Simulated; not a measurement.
A sound run on NaFeO2 (R-3m), no spin polarisation (DFT, PBE, all-electron LAPW, scalar-relativistic):

```yaml
crystal:
  lattice:
    - [1.5093688722, 0.8714345246, 5.311356463]
    - [-1.5093688722, 0.8714345246, 5.311356463]
    - [0.0, -1.7428690493, 5.311356463]
  atoms:
    - { symbol: Na, position: [0.0, 0.0, 0.0] }
    - { symbol: Fe, position: [0.5, 0.5, 0.5] }
    - { symbol: O, position: [0.778, 0.778, 0.778] }
    - { symbol: O, position: [0.222, 0.222, 0.222] }
kpoints:
  mp_grid: { grid: [10, 10, 10] }
scf:
  occupations: { method: fermi_dirac, width: 0.05 }
  lower_state_search: "off"
hamiltonian:
  xc: pbe
  pseudopotentials: { kind: all_electron, lapw: { basis_error: 0.001 } }
output:
  forces: true
  stress: true
  eigenvalues: false
  populations: true
  dos: { projected: true, de: 0.1, e_range: [-8, 5] }
```

It converged in 14 iterations. The run has no spin polarisation. Pressure -3.82 GPa.

The input is then changed, output keys apart:

```diff
+  mixing: { algorithm: msr1, beta: 0.2 }
+accuracy: high
```

Q: What does the program do with it?

A: The calculation finished and met its thresholds. Free energy -43151.0901 eV against -43151.0901 eV, cell moment 0.00 μB, pressure -3.82 GPa. The change did no harm here: the energy is that of the sound run to 1 meV per atom.
```
settings of this run that can trade accuracy for cost: output.eigenvalues: false. Do not mix this run's numbers with those of runs without the same settings; the input reference describes each key
Na: projections on atomic orbitals take those of the free atom 1s2 2s2 2p6 3s1, of charge +0.00 (hamiltonian.pseudopotentials.projection_atoms)
Fe: projections on atomic orbitals take those of the free atom 1s2 2s2 2p6 3s2 3p6 3d6 4s2, of charge +0.00 (hamiltonian.pseudopotentials.projection_atoms)
O: projections on atomic orbitals take those of the free atom 1s2 2s2 2p4, of charge +0.00 (hamiltonian.pseudopotentials.projection_atoms)
LAPW: plane waves up to 10.641 Å⁻¹, error target 1.0e-3 eV per atom; small_component_spin mean_spin; O in spheres of 0.883 Å, 8 of its electrons in bands, Dirac shells []; Na in spheres of 1.070 Å, 9 of its electrons in bands, Dirac shells []; Fe in spheres of 1.070 Å, 16 of its electrons in bands, Dirac shells [] (how accurate: hamiltonian.pseudopotentials.lapw.basis_error, Limitations)
Engine: dft
Pseudopotentials: kind: all_electron
Pseudopotential: Na, LAPW, valence charge 9, lapw/all_electron/scalar/gaussian/Na, Koelling and Harmon's equation, gaussian nucleus
Pseudopotential: Fe, LAPW, valence charge 16, lapw/all_electron/scalar/gaussian/Fe, Koelling and Harmon's equation, gaussian nucleus
Pseudopotential: O, LAPW, valence charge 8, lapw/all_electron/scalar/gaussian/O, Koelling and Harmon's equation, gaussian nucleus
Functional definition: PBE
  parameter kappa = 0.804
  parameter beta = 0.06672455060314922
  exchange = pbe_x(kappa = kappa, mu = beta*pi^2/3)
  correlation = pbe_c(beta = beta)
Crystal: 4 atoms, lattice volume = 41.917 Å³
Basis set: ecut = 431.4444109249924 eV, 839 PW (Γ), FFT grids on a1−a3, a2−a3, a3, exchange–correlation at level 2
Bands: 25, of which v1, the nominal top of the filled ones, is band 21 counted from 1 (20 counted from 0)
Symmetry: 12 space group operations
[...]
--- Forces (eV/Å), atoms counted from 1 ---
  atom   1  Na     0.00000000     0.00000000    -0.00000000
  atom   2  Fe    -0.00000000    -0.00000000     0.00000000
  atom   3  O      0.00000000     0.00000000    -1.23094871
  atom   4  O     -0.00000000    -0.00000000     1.23094871
  max |Σ_I F_I| component: 4.34e-19 eV/Å
--- Stress (GPa, compression-positive) ---
       -4.607966       0.000000      -0.000000
        0.000000      -4.607966      -0.000000
       -0.000000      -0.000000      -2.238145
  P = ⅓ Tr σ = -3.8180 GPa (-38.180 kbar)
--- Löwdin populations: 4 sites ---
  site symbol       q [e]
     0     Na     10.2769
     1     Fe     24.9035
     2      O      8.8396
     3      O      8.8396
  spilling = 0.002648 (of n_electrons = 53.000000)
settings of this run that can trade accuracy for cost: output.eigenvalues: false. Do not mix this run's numbers with those of runs without the same settings; the input reference describes each key
```

Run times: of two timed runs behind this (inputs of 4 atoms), the shorter took 39 s of wall time and the longer 42 s, on 2 threads of Intel Xeon Platinum 8259CL (Skylake/Cascade Lake). Launch command: `dft run input.yaml --threads 2 --pin off --max-ram 6144MiB --backend cpu --events-out ev --progress --plain --runs-dir out`. The hosts were shared with other jobs. The program was a development build.
